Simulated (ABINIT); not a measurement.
# PbO (Litharge) (P4/nmm) in ABINIT: a series of runs

Aim: see how the results for PbO (Litharge) move with the level of theory and the settings. Levels: LDA, PBEsol. Tasks: relaxation of cell and atoms.

Everything below comes from runs of ABINIT 10.8.3 (patched build). Logs are shortened: lines on timing, memory, paths and dates and some standing lists are left out, and cuts for length are marked. The log counts tension as positive stress, the text compression.

### 1 The crystal as given

The structure is tetragonal, space group P4/nmm (No. 129). Conventional cell: a = 3.990 Å, b = 3.990 Å, c = 5.010 Å, α = 90.00°, β = 90.00°, γ = 90.00°. Pb (site symmetry 4mm) is surrounded by 4 O at 2.33 Å. Around O (site symmetry -4m2) lie 4 Pb at 2.33 Å.

### 2 Relaxation of cell and atoms, LDA

Contents of run.abi:

```
# Pseudopotentials
pp_dirpath "./"
pseudos "Pb.LDA_PW-JTH.xml, O.LDA_PW-JTH.xml"

# Structure
acell 3*1.0
rprim
     7.5400072373     0.0000000000     0.0000000000
     0.0000000000     7.5400072373     0.0000000000
     0.0000000000     0.0000000000     9.4675278844
ntypat 2
znucl 82 8
natom 4
typat 1 1 2 2
xred
     0.5000000000     0.0000000000     0.7600000000
     0.0000000000     0.5000000000     0.2400000000
     0.5000000000     0.5000000000     0.0000000000
     0.0000000000     0.0000000000     0.0000000000
chkprim 0
chksymtnons 0
tolsym 1.0e-6

# Plane-wave basis
ecut 625.861884 eV
pawecutdg 45.0

# k points
kptopt 1
ngkpt 6 6 5
nshiftk 1
shiftk 0.0 0.0 0.0

# Exchange and correlation
ixc 7

# Bands and occupations
nband 24
occopt 3
tsmear 0.05 eV

# SCF cycle
nstep 100
tolvrs 1.0e-9

# Output
iomode 3
prtwf 0
prtden 0
prteig 0
prtebands 0
enunit 2

# Relaxation
ionmov 2
ntime 60
tolmxf 0.0005
optcell 2
dilatmx 1.08
ecutsm 0.5
```

Potentials or basis: JTH PAW LDA v2.0.

Run with:

```console
abinit run.abi > log 2>&1
```

run.abo:

```text
.Version 10.8.3 of ABINIT
 Symmetries : space group P4/n m m (#129); Bravais tP (primitive tetrag.)
================================================================================
 Values of the parameters that define the memory need of the present run
     intxc =       0    ionmov =       2      iscf =      17    lmnmax =      18
     lnmax =       6     mgfft =      48  mpssoang =       3    mqgrid =    3088
     natom =       4  nloc_mem =       2    nspden =       1   nspinor =       1
    nsppol =       1      nsym =      16    n1xccc =       1    ntypat =       2
    occopt =       3   xclevel =       1
       mpw =        3616          nfft =       62208          nkpt =          30
 PAW method is used; the additional fine FFT grid is defined by:
   mgfftf=        64    nfftf =    160000
================================================================================
================================================================================

--------------------------------------------------------------------------------
------------- Echo of variables that govern the present computation ------------
--------------------------------------------------------------------------------
 -outvars: echo values of preprocessed input variables --------
            acell      1.0000000000E+00  1.0000000000E+00  1.0000000000E+00 Bohr
              amu      2.07200000E+02  1.59994000E+01
          chkprim           0
      chksymtnons           0
          dilatmx      1.08000000E+00
             ecut      2.30000000E+01 Hartree
           ecutsm      5.00000000E-01 Hartree
           enunit           2
           ionmov           2
              ixc           7
         kptrlatt        6    0    0      0    6    0      0    0    5
          kptrlen      4.52400434E+01
            natom           4
            nband          24
            ngfft          36      36      48
          ngfftdg          50      50      64
             nkpt          30
            nstep         100
             nsym          16
            ntime          60
           ntypat           2
           occopt           3
          optcell           2
        pawecutdg      4.50000000E+01 Hartree
           prtden           0
        prtebands           0
           prteig           0
            prtwf           0
            rprim      7.5400072373E+00  0.0000000000E+00  0.0000000000E+00
                       0.0000000000E+00  7.5400072373E+00  0.0000000000E+00
                       0.0000000000E+00  0.0000000000E+00  9.4675278844E+00
          spgroup         129
           tolmxf      5.00000000E-04
           tolsym      1.00000000E-06
           tolvrs      1.00000000E-09
           tsmear      1.83746611E-03 Hartree
            typat      1  1  2  2
           useylm           1
           xangst      1.9949999987E+00  0.0000000000E+00  3.8075999974E+00
[... 1164 lines left out ...]
  -0.37545   -0.37545   -0.37425   -0.31960   -0.07087   -0.04869    0.03600    0.03600
   0.13509    0.13611    0.13611    0.20119    0.28994    0.40168    0.40887    0.40887
      occupation numbers for kpt#   1
   2.00000    2.00000    2.00000    2.00000    2.00000    2.00000    2.00000    2.00000
   2.00000    2.00000    2.00000    2.00000    2.00000    2.00000    2.00000    2.00000
   2.00000    2.00000    2.00000    1.99998    0.00000    0.00000    0.00000    0.00000
 prteigrs : prtvol=0 or 1, do not print more k-points.

 Fermi (or HOMO) energy (eV) =   6.04267   Average Vxc (eV)=  -9.77532
 Eigenvalues (   eV  ) for nkpt=  30  k points:
 kpt#   1, nband= 24, wtk=  0.00556, kpt=  0.0000  0.0000  0.0000 (reduced coord)
 -12.96450  -12.33339  -10.48286  -10.48286  -10.41131  -10.39622  -10.29839  -10.21709
 -10.21644  -10.21644  -10.18388   -8.69662   -1.92850   -1.32486    0.97964    0.97964
   3.67610    3.70376    3.70376    5.47455    7.88954   10.93018   11.12579   11.12579
 prteigrs : prtvol=0 or 1, do not print more k-points.

--- !EnergyTerms
iteration_state     : {dtset: 1, itime: 9, icycle: 1, }
comment             : Components of total free energy in Hartree
kinetic             :  2.52075361989983E+01
hartree             :  4.97141981846485E+01
xc                  : -1.08193064123921E+01
Ewald energy        : -1.14878800129590E+02
psp_core            :  4.10701422194245E+00
local_psp           : -1.55473771817429E+02
PAW spherical_terms :  4.70464531914506E+01
internal            : -1.55096676562371E+02
'-kT*entropy'       : -2.84314890714788E-08
total_energy        : -1.55096676590803E+02
total_energy_eV     : -4.22039557218034E+03
...

--- !EnergyTermsDC
iteration_state     : {dtset: 1, itime: 9, icycle: 1, }
comment             : '"Double-counting" decomposition of free energy'
band_energy         : -8.32119133594060E+00
Ewald energy        : -1.14878800129590E+02
psp_core            :  4.10701422194245E+00
xc_dc               : -4.75131599281292E+01
PAW spherical_terms :  1.15094474148668E+01
internal            : -1.55096689756851E+02
'-kT*entropy'       : -2.84314890714788E-08
total_energy_dc     : -1.55096689785282E+02
total_energy_dc_eV  : -4.22039593122041E+03
...

--- !EnergyTermsWithPAWCore
iteration_state     : {dtset: 1, itime: 9, icycle: 1, }
comment             : 'Components of total free energy, including PAW core contributions'
Total energy        : -4.18913320945305E+04
Total energy DC     : -4.18913321077250E+04
Total energy (eV)   : -1.13992121798293E+06
Total energy DC (eV): -1.13992121834197E+06
...

 rms coord change=  4.3993E-04   atom, delta coord (reduced):
     1        0.000000000000     -0.000000000000      0.001077608331
     2        0.000000000000      0.000000000000     -0.001077608331
     3        0.000000000000      0.000000000000     -0.000000000000
     4        0.000000000000      0.000000000000     -0.000000000000

 Cartesian components of stress tensor (hartree/bohr^3)
  sigma(1 1)= -4.46903168E-06  sigma(3 2)=  0.00000000E+00
  sigma(2 2)= -4.46903168E-06  sigma(3 1)=  0.00000000E+00
  sigma(3 3)=  3.68314158E-06  sigma(2 1)=  0.00000000E+00

-Cartesian components of stress tensor (GPa)         [Pressure=  5.1535E-02 GPa]
- sigma(1 1)= -1.31483451E-01  sigma(3 2)=  0.00000000E+00
- sigma(2 2)= -1.31483451E-01  sigma(3 1)=  0.00000000E+00
- sigma(3 3)=  1.08361766E-01  sigma(2 1)=  0.00000000E+00

== END DATASET(S) ==============================================================
================================================================================

 -outvars: echo values of variables after computation  --------
            acell      7.4357831281E+00  7.4357831281E+00  9.3616613562E+00 Bohr
           etotal     -1.5509668979E+02
            fcart     -0.0000000000E+00 -0.0000000000E+00 -2.8995727068E-04
                      -0.0000000000E+00 -0.0000000000E+00  2.8995727068E-04
                      -0.0000000000E+00 -0.0000000000E+00  4.2132527294E-32
                      -0.0000000000E+00 -0.0000000000E+00 -8.0051801859E-31
           strten     -4.4690316801E-06 -4.4690316801E-06  3.6831415808E-06
                       0.0000000000E+00  0.0000000000E+00  0.0000000000E+00
           xangst      1.9674234870E+00 -1.6538834186E-30  3.7703616081E+00
                       1.5624485859E-30  1.9674234870E+00  1.1836162344E+00
                       1.9674234870E+00  1.9674234870E+00 -3.3723197493E-19
                       8.0288098224E-32  9.3106471049E-32 -3.3723197493E-19
             xred      5.0000000000E-01 -4.2031708718E-31  7.6107760833E-01
                       3.9707988551E-31  5.0000000000E-01  2.3892239167E-01
                       5.0000000000E-01  5.0000000000E-01 -6.8072967955E-20
                       2.0404376271E-32  2.3662030993E-32 -6.8072967956E-20
 Calculation completed.
```

It took 12 min on 1 thread of Arm Neoverse V2, shared host; peak memory 0.18 GiB.

What came out:

```
Free energy                                           : -4220.3959 eV
Relaxed volume                                        : 19.18 Å³/atom
Relaxed cell                                          : a = 3.935 Å, b = 3.935 Å, c = 4.954 Å, α = 90.00°, β = 90.00°, γ = 90.00°
Space group after relaxing (to 0.05 Å)                : P4/nmm (No. 129)
Energy gained by relaxing                             : 9.4 meV/atom
Ionic steps                                           : 9
Pressure after relaxing                               : 0.1 GPa
Largest force after relaxing                          : 0.015 eV/Å
Band gap on the k mesh                                : 1.09 eV, indirect (least direct gap 2.21 eV)
Valence electrons inside the program's atomic spheres : Pb 11.38; O 4.52
```

Forces in eV/Å, atoms in the order of the input:
```
Pb   0.000  0.000 -0.015
Pb   0.000  0.000  0.015
O    0.000  0.000  0.000
O    0.000  0.000  0.000
```

Stress tensor (GPa, compression positive):
```
 0.13  0.00  0.00
 0.00  0.13  0.00
 0.00  0.00 -0.11
```

The path:
```csv
step,energy change (eV),largest force (eV/Å),pressure (GPa),volume (Å³)
1,0.0000,0.5794,-3.55,79.76
2,-0.0215,0.3472,-2.38,78.90
3,-0.0366,0.0973,-0.04,77.29
4,-0.0368,0.0710,-0.14,77.32
5,-0.0372,0.0183,-0.26,77.24
6,-0.0376,0.0089,-0.21,77.03
7,-0.0377,0.0049,-0.08,76.85
8,-0.0377,0.0051,-0.01,76.77
9,-0.0378,0.0149,0.05,76.70
```

Final structure:
```cif
data_structure
_symmetry_space_group_name_H-M 'P 1'
_symmetry_Int_Tables_number 1
_cell_length_a 3.9348
_cell_length_b 3.9348
_cell_length_c 4.9540
_cell_angle_alpha 90.000
_cell_angle_beta 90.000
_cell_angle_gamma 90.000
_cell_volume 76.70
loop_
_atom_site_label
_atom_site_type_symbol
_atom_site_fract_x
_atom_site_fract_y
_atom_site_fract_z
_atom_site_occupancy
Pb1 Pb 0.50000 0.00000 0.76108 1
Pb2 Pb 0.00000 0.50000 0.23892 1
O1 O 0.50000 0.50000 0.00000 1
O2 O 0.00000 0.00000 0.00000 1
```

Caveat: spin-orbit coupling is left out, which as a rule narrows the gap of such compounds by several tenths of an eV; an odd mesh through Γ misses points on the zone boundary, where band edges often lie. LDA usually gives volumes a few per cent too small.

### 3 Relaxation of cell and atoms, PBEsol

Edit run.abi of step 2 so:

```diff
@@ -2,3 +2,3 @@
 pp_dirpath "./"
-pseudos "Pb.LDA_PW-JTH.xml, O.LDA_PW-JTH.xml"
+pseudos "Pb.GGA_PBE-JTH.xml, O.GGA_PBE-JTH.xml"
 
@@ -26,2 +26,3 @@
 pawecutdg 45.0
+pawxcdev 0
 
@@ -29,3 +30,3 @@
 kptopt 1
-ngkpt 6 6 5
+ngkpt 5 5 4
 nshiftk 1
@@ -34,3 +35,3 @@
 # Exchange and correlation
-ixc 7
+ixc -116133
```

Potentials or basis: JTH PAW PBE v2.0.

Run with:

```console
abinit run.abi > log 2>&1
```

It took 11 min on 1 thread of Arm Neoverse V2, shared host; peak memory 0.18 GiB.

It converged, with:

* Free energy: -4208.9816 eV
* Relaxed volume: 20.32 Å³/atom
* Relaxed cell: a = 3.992 Å, b = 3.992 Å, c = 5.099 Å, α = 90.00°, β = 90.00°, γ = 90.00°
* Space group after relaxing (to 0.05 Å): P4/nmm (No. 129)
* Energy gained by relaxing: 1.5 meV/atom
* Ionic steps: 11
* Pressure after relaxing: -0.1 GPa
* Largest force after relaxing: 0.018 eV/Å
* Band gap on the k mesh: 1.72 eV, indirect (least direct gap 2.22 eV)
* Valence electrons inside the program's atomic spheres: Pb 11.36; O 4.47

Forces on the atoms (eV/Å):
```
Pb   0.000  0.000  0.018
Pb   0.000  0.000 -0.018
O    0.000  0.000  0.000
O    0.000  0.000  0.000
```

The path:
| step | energy change (eV) | largest force (eV/Å) | pressure (GPa) | volume (Å³) |
| --- | --- | --- | --- | --- |
| 1 | 0.0000 | 0.2737 | -0.62 | 79.76 |
| 2 | -0.0018 | 0.2022 | -0.32 | 79.61 |
| 3 | -0.0036 | 0.0466 | 0.30 | 79.35 |
| 4 | -0.0037 | 0.0356 | 0.31 | 79.40 |
| 5 | -0.0047 | 0.0083 | 0.12 | 79.99 |
| 6 | -0.0048 | 0.0006 | 0.04 | 80.12 |
| 7 | -0.0049 | 0.0139 | -0.06 | 80.26 |
| 8 | -0.0051 | 0.0273 | -0.15 | 80.45 |
| 9 | -0.0054 | 0.0415 | -0.25 | 80.79 |
| 10 | -0.0058 | 0.0391 | -0.25 | 81.13 |
| 11 | -0.0060 | 0.0184 | -0.12 | 81.26 |

Final structure:
```xyz
4
Lattice="3.9921 0.0000 0.0000 0.0000 3.9921 0.0000 0.0000 0.0000 5.0991" Properties=species:S:1:pos:R:3 pbc="T T T"
Pb    1.9960    0.0000    3.9111
Pb    0.0000    1.9960    1.1880
O     1.9960    1.9960    0.0000
O     0.0000    0.0000    0.0000
```

Levels at points of the mesh, in eV from the valence-band top:
| k point | band 16 | band 17 | band 18 | band 19 | band 20 | band 21 | band 22 | band 23 | band 24 |
| --- | --- | --- | --- | --- | --- | --- | --- | --- | --- |
| (0.00, 0.00, 0.00) | -4.23 | -1.64 | -1.62 | -1.62 | 0.00 | 2.22 | 5.23 | 5.69 | 5.69 |
| (0.00, 0.00, 0.50) | -4.09 | -1.68 | -1.65 | -1.65 | -0.90 | 1.84 | 4.07 | 4.07 | 4.24 |

Caveat: the PAW data sets were made with another functional, which shifts forces and pressure a little; spin-orbit coupling is left out, which as a rule narrows the gap of such compounds by several tenths of an eV; an odd mesh through Γ misses points on the zone boundary, where band edges often lie.
